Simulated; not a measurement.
Crystal: NiPt.

```
Pt Ni
1.0
     2.70994    0.00000    0.00000
     0.00000    2.70994    0.00000
     0.00000    0.00000    3.57832
Pt Ni
1 1
Direct
  0.00000 0.00000 0.00000
  0.50000 0.50000 0.50000
```

The cell comes from a database or a generator and needn't be the stable form of this composition.

```yaml
Program: an electronic-structure code
Task: relaxation of cell and atoms
Functional: PBEsol
Potentials_or_basis: all-electron LAPW, scalar-relativistic
Basis_error_allowed: 0.001 eV/atom
k_mesh: 7 × 7 × 6
Occupations: fermi-dirac, width 0.05 eV
Spin: collinear spin, ferromagnetic start
Starting_moments: "[0.0, 1.0] μB"
```

At the start: volume 13.14 Å³/atom.

Task: Where does the relaxation end?

Result: Over 6 steps the energy falls by 7.5 meV/atom and the volume is 12.84 Å³/atom (-2.2 %); space group P4/mmm (No. 123, to 0.05 Å); moment 0.97 μB per cell.

The path:
| step | energy change (eV) | largest force (eV/Å) | volume (Å³) |
| --- | --- | --- | --- |
| 1 | 0.0000 | 0.0000 | 26.28 |
| 2 | -0.0133 | 0.0000 | 25.46 |
| 3 | -0.0149 | 0.0000 | 25.67 |
| 4 | -0.0150 | 0.0000 | 25.69 |
| 5 | -0.0150 | 0.0000 | 25.69 |
| 6 | -0.0150 | 0.0000 | 25.69 |

Final structure:
```yaml
crystal:
  lattice:
    - [2.66814, 0.00000, 0.00000]
    - [0.00000, 2.66814, 0.00000]
    - [0.00000, 0.00000, 3.60865]
  atoms:
    - { symbol: Pt, position: [0.00000, 0.00000, 0.00000] }
    - { symbol: Ni, position: [0.50000, 0.50000, 0.50000] }
```

Caveat: the k mesh is thin for a metal, which can move the energy by tens of meV per atom.

Run time: the PBEsol cell relaxation behind this (2 atoms in its input) took 72 s of wall time on 2 threads of Arm Neoverse V2, with a peak memory of 0.53 GiB. The command was `dft run input.yaml --threads 2 --pin off --max-ram 6144MiB --backend cpu --events-out ev --progress --plain --runs-dir out`. The host was shared, and the program was a development build.
